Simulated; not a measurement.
The system is TaSeS.

```
Ta Se S
1.0
     3.43333    0.00000    0.00000
    -1.71666    2.97335    0.00000
     0.00000    0.00000    6.39995
Ta Se S
1 1 1
Direct
  0.00000 0.00000 0.01060
  0.66667 0.33333 0.74391
  0.33333 0.66667 0.24549
```

The cell comes from a database or a generator and needn't be the stable form of this composition.

```yaml
Program: an electronic-structure code
Task: relaxation of cell and atoms
Functional: PBEsol
Potentials_or_basis: built-in PAW
Cutoff: "420 eV (not typed: the program's choice for these potentials)"
k_mesh: 9 × 9 × 4
Occupations: fermi-dirac, width 0.05 eV
Spin: no spin polarisation
```

At the start: volume 21.78 Å³/atom.

Problem. Where does the relaxation end?

Solution. It ends after 7 steps and the volume is 20.06 Å³/atom (-7.9 %); space group P3m1 (No. 156, to 0.05 Å).

Step by step:
```tsv
step	energy change (eV)	largest force (eV/Å)	volume (Å³)
1	0.0000	0.4253	65.33
2	-0.0071	0.6520	59.44
3	-0.0431	0.0358	61.39
4	-0.0455	0.0065	60.61
5	-0.0459	0.0075	60.02
6	-0.0459	0.0020	60.18
7	-0.0453	0.0022	60.18
```

Final structure:
```yaml
crystal:
  lattice:
    - [3.37271, 0.00000, 0.00000]
    - [-1.68636, 2.92086, 0.00000]
    - [0.00000, 0.00000, 6.10895]
  atoms:
    - { symbol: Ta, position: [0.00000, 0.00000, 0.01058] }
    - { symbol: Se, position: [0.66667, 0.33333, 0.73266] }
    - { symbol: S, position: [0.33333, 0.66667, 0.25676] }
```

Caveat: the plane-wave basis is chosen anew once the cell has moved, so the energies of steps on either side of that aren't comparable; this functional lacks dispersion, which binds the layers, so the pressure and a relaxed spacing across them are unreliable; the PAW data sets come from PBE, with cores solved anew for the run's functional, which leaves a small shift of forces and pressure.

The PBEsol cell relaxation behind this (3 atoms in its input) took 18 s of wall time on 2 threads of Intel Xeon Platinum 8375C (Ice Lake), with a peak memory of 0.49 GiB. Command: `dft run input.yaml --threads 2 --pin off --max-ram 5632MiB --backend cpu --events-out ev --progress --plain --runs-dir out`. The host was shared, so the time is rough. The program was a development build.
